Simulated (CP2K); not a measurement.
Equation of state of LaAg under r2SCAN

It takes space group Pm-3m (No. 221, cubic). The conventional cell has a = 3.760 Å, b = 3.760 Å, c = 3.760 Å, α = 90.00°, β = 90.00°, γ = 90.00°. La (site symmetry m-3m) has 8 Ag at 3.26 Å as nearest neighbours. Around Ag (site symmetry m-3m) lie 8 La at 3.26 Å.

The cell was scaled at fixed shape and fractions and run with CP2K, POTENTIAL_UZH La GTH-SCAN-q11, Ag GTH-SCAN-q11; TZVP-MOLOPT-SR-GTH, TZVP-MOLOPT-SCAN-GTH basis; r2SCAN, k mesh 7 × 7 × 7 on the cell of 2 atoms, fermi-dirac occupations of 0.05 eV, no spin polarisation, no spin-orbit coupling. Energies are those that the program minimises, any entropy of the smearing included. For a metal such a mesh isn't converged to the digits shown.

| V (Å³/atom) | energy over the lowest row (meV/atom) |
| --- | --- |
| 24.9840 | 47.01 |
| 25.5155 | 28.13 |
| 26.0471 | 14.48 |
| 26.5787 | 5.55 |
| 27.1103 | ? |
| 27.6418 | 0.00 |
| 28.1734 | 2.62 |

Fit the third-order Birch-Murnaghan form, give V0, B0 and B′, and predict the energy left open.

With y = (V0/V)^(2/3), E = E0 + (9 V0 B0/16) [(y - 1)³ B′ + (y - 1)² (6 - 4y)]. Least squares through the rows shown give V0 = 27.4995 Å³/atom, E0 = -0.12 meV, B0 = 55.45 GPa (1 eV/Å³ = 160.218 GPa) and B′ = 4.28, with a largest miss of 0.01 meV. At V = 27.1103 the form with these constants gives 0.86 meV; the run gave 0.85 meV an atom.

The r2SCAN equation of state behind this (2 atoms in its input) took 25 min on one thread of Arm Neoverse V2. The host was shared with other jobs.
